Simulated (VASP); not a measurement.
**NdAs under changes of volume**

One of the cells (26.966 Å³/atom); the others are scaled copies at fixed shape and fractional positions:

```
CELL_PARAMETERS angstrom
0.00000 2.99873 2.99873
2.99873 0.00000 2.99873
2.99873 2.99873 0.00000
ATOMIC_POSITIONS crystal
Nd 0.00000 0.00000 0.00000
As 0.50000 0.50000 0.50000
```

```yaml
Program: VASP 6.6.1
Functional: PBE
Potentials_or_basis: VASP PAW PBE potentials, release 64 (Nd, As)
Cutoff: 520 eV
k_mesh: 8 × 8 × 8
Occupations: fermi-dirac, width 0.05 eV
Spin: collinear spin, ferromagnetic start
Starting_moments: "[3.0, 0.0] μB"
```

| volume (Å³/atom) | energy over the lowest point (meV/atom) | pressure (GPa) | moment (μB per cell) |
| --- | --- | --- | --- |
| 24.851 | ? | ? | ? |
| 25.379 | 39.68 | 5.9 | 3.00 |
| 25.908 | 22.44 | 4.3 | 3.01 |
| 26.966 | 3.02 | 1.5 | 3.01 |
| 27.494 | 0.00 | 0.2 | 3.01 |
| 28.023 | 0.92 | -0.9 | 3.02 |

Problem. What does the run at 24.851 Å³/atom give?

Solution. Energy over the lowest point 62.66 meV/atom; pressure 7.7 GPa; moment 3.00 μB per cell.

Worked out: A Birch-Murnaghan fit of order 3 (a polynomial in V^(-2/3)) to the other rows has its minimum at 27.63 Å³/atom with B0 = V·E''(V) = 61 GPa and B' = 3.6. It gives 62.53 meV/atom at 24.851 Å³/atom, against the run's 62.66, and -dE/dV = 7.8 GPa, against 7.7. A straight line through the other rows of the moment, of slope 0.0055 μB per Å³/atom, extrapolates to 3.00 μB, against the run's 3.00.

Energies are extrapolated to zero smearing.

Caveats: the magnetic or orbital state may not be the lowest; without U or exact exchange the f levels are misplaced, which can close gaps and shift moments and volumes.

Run times: 6 timed runs behind this (PBE equation of state; inputs of 2 atoms) needed 67 to 86 s of wall time each (median 76 s), on one MPI rank of Intel Xeon Platinum 8559C (Emerald Rapids). Launch command: `mpirun -np 1 vasp_std > vasp.out`. The hosts were shared with other jobs.
